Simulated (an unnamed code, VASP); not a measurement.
## Two plane-wave programs on CdTe

```
CELL_PARAMETERS angstrom
2.46049 -3.91640 0.00000
2.46049 3.91640 0.00000
0.00000 0.00000 8.23503
ATOMIC_POSITIONS crystal
Cd 0.84203 0.15797 0.98211
Cd 0.15797 0.84203 0.48211
Te 0.17286 0.82714 0.89289
Te 0.82714 0.17286 0.39289
```

Alike in both runs: task single point; functional PBEsol; k mesh 8 × 8 × 4; occupations gaussian, width 0.02 eV; no spin polarisation.

```csv
,VASP,unnamed code
version,VASP 6.6.1,unnamed code
potentials or method,"VASP PAW PBE potentials, release 64 (Cd, Te)","scalar-relativistic, plane waves, PAW"
plane-wave cutoff (eV),520,420
valence electrons in the cell,36,72
```

|  | VASP | unnamed code | unnamed code less VASP |
| --- | --- | --- | --- |
| gap on the k mesh at the Fermi level (eV) | 0.64 | 0.65 | +0.005 |
| least direct gap on the mesh (eV) | 0.64 | 0.65 | +0.005 |
| pressure (GPa) | -2.4 | -2.5 | -0.12 |
| largest component of the traceless stress (GPa) | 3.34 | 3.27 | -0.075 |
| rms of the force components (eV/Å) | 0.420 | 0.408 | -0.0120 |

Atom by atom the forces differ by 0.012 eV/Å (rms over components). The functional is the same, so the differences come from potentials, cutoffs and numerics. The two sets of potentials don't hold the same shells in valence.

Caveats: the PAW data sets were made with another functional, which shifts forces and pressure a little (VASP); spin-orbit coupling is left out, which moves the levels of the heavy elements.
